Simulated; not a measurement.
Crystal: VO2.

```
CELL_PARAMETERS angstrom
6.01500 -1.84650 0.00000
6.01500 1.84650 0.00000
-1.78036 0.00000 6.16820
ATOMIC_POSITIONS crystal
V 0.09800 0.09800 0.70000
V 0.90200 0.90200 0.30000
V 0.19500 0.19500 0.27500
V 0.80500 0.80500 0.72500
O 0.26200 0.26200 0.62700
O 0.73800 0.73800 0.37300
O 0.06600 0.06600 0.40500
O 0.93400 0.93400 0.59500
O 0.13700 0.13700 0.00900
O 0.86300 0.86300 0.99100
O 0.35800 0.35800 0.27100
O 0.64200 0.64200 0.72900
```

```yaml
Program: an electronic-structure code
Task: relaxation of cell and atoms
Functional: PBEsol
Dispersion: D4
Potentials_or_basis: built-in PAW
Cutoff: "420 eV (not typed: the program's choice for these potentials)"
k_mesh: 8 × 8 × 5
Occupations: fermi-dirac, width 0.05 eV
Spin: collinear spin, ferromagnetic start
Starting_moments: "[2.0, 2.0, 2.0, 2.0, 0.0, 0.0, 0.0, 0.0, 0.0, 0.0, 0.0, 0.0] μB"
```

At the start: volume 11.42 Å³/atom.

Question: How do energy, volume and symmetry change on relaxing?

Answer: It ends after 12 steps and the volume is 10.95 Å³/atom (-4.1 %); space group C2/m (No. 12, to 0.05 Å); moment 4.00 μB per cell.

The path:
| step | energy change (eV) | largest force (eV/Å) | volume (Å³) |
| --- | --- | --- | --- |
| 1 | 0.0000 | 2.9676 | 137.02 |
| 2 | -0.7032 | 1.7695 | 134.84 |
| 3 | -1.0973 | 0.5127 | 132.80 |
| 4 | -1.1309 | 0.8489 | 132.07 |
| 5 | -1.1869 | 0.0654 | 131.59 |
| 6 | -1.1873 | 0.0729 | 131.63 |
| 7 | -1.1891 | 0.0276 | 131.59 |
| 8 | -1.1894 | 0.0056 | 131.55 |
| 9 | -1.1693 | 0.0050 | 131.55 |
| 10 | -1.1710 | 0.0167 | 131.23 |
| 11 | -1.1706 | 0.0019 | 131.35 |
| 12 | -1.1695 | 0.0019 | 131.35 |

Final structure:
```
CELL_PARAMETERS angstrom
5.91118 -1.84425 -0.04324
5.91118 1.84425 -0.04324
-1.79397 0.00000 6.03735
ATOMIC_POSITIONS crystal
V 0.10022 0.10022 0.70442
V 0.89978 0.89978 0.29558
V 0.19916 0.19916 0.28505
V 0.80084 0.80084 0.71495
O 0.26581 0.26581 0.65494
O 0.73419 0.73419 0.34506
O 0.05877 0.05877 0.36446
O 0.94123 0.94123 0.63554
O 0.13937 0.13937 0.00543
O 0.86063 0.86063 0.99457
O 0.36704 0.36704 0.29981
O 0.63296 0.63296 0.70019
```

Caveat: the plane-wave basis is chosen anew once the cell has moved, so the energies of steps on either side of that aren't comparable; the pressure holds a Pulay correction of +0.8 GPa for the finite cutoff; pairwise dispersion overbinds metals, which lowers pressure and volume; the PAW data sets come from PBE, with cores solved anew for the run's functional, which leaves a small shift of forces and pressure.

The PBEsol+D4 cell relaxation behind this (12 atoms in its input) took 7.7 min (wall time) on 4 threads of Intel Xeon Platinum 8259CL (Skylake/Cascade Lake), with a peak memory of 1.5 GiB. The command was `dft run input.yaml --threads 4 --pin off --max-ram 11264MiB --backend cpu --events-out ev --progress --plain --runs-dir out`. The host was shared with other jobs. The program was a development build.
